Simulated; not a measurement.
# NbAs$_{2}$: how the energy converges with the cutoff

NbAs$_{2}$, C2/m, a = 9.368 Å, b = 3.396 Å, c = 7.799 Å, β = 119.4°. The structure is a COD entry; whether it is the stable form wasn't checked. The program: PBEsol, PAW, cutoff varied, Γ-centred 12×12×6 mesh on 6 atoms, Gaussian smearing 0.10 eV; no spin polarisation. Single points at one geometry, the cutoff alone changed; ΔE is the energy at zero smearing over the run at 850 eV (runs within 0.3 meV/atom of it are left out). The runs up to 380 eV lie under the cutoff recommended for these PAW datasets.

| cutoff (eV) | ΔE (meV/atom) |
| --- | --- |
| 150 | ? |
| 200 | 3883.88 |
| 250 | 584.78 |
| 300 | 53.95 |
| 350 | 4.23 |
| 380 | 1.54 |
| 420 | 0.82 |
| 460 | 0.49 |

Q: Assume ΔE falls exponentially with the cutoff, fit y = ln ΔE against x, the cutoff in eV, to the other rows, and predict the missing value.

A: y = 8.265, 6.371, 3.988, 1.442, 0.432, -0.198, -0.713. Means x = 337.1, y = 2.7981; Σ(Δx)² = 51743, ΣΔxΔy = -1904; the slope is their ratio. y = 15.20 − 0.03679 x, a factor of ten per 63 eV. At 150 eV this gives ΔE = 16018.51 meV/atom. The run gave 19039.59, a ratio of 0.84. Between neighbouring rows the decay runs from a factor of ten per 45 eV to one per 179 eV, so one exponential is only a rough guide. The fast fall gives way to a slow tail, so a fit to low cutoffs promises convergence too early.

Timing: 12 of the runs behind this (PBEsol single point; inputs of 6 atoms) needed 20 s to 4.1 min of wall time each (median 59 s), on one thread of Intel Xeon Platinum 8375C (Ice Lake). Launch command: `dft run input.yaml --threads 1 --pin off --max-ram 2560MiB --backend cpu --events-out ev --progress --plain --runs-dir out`. The hosts were shared, and the program was a development build.
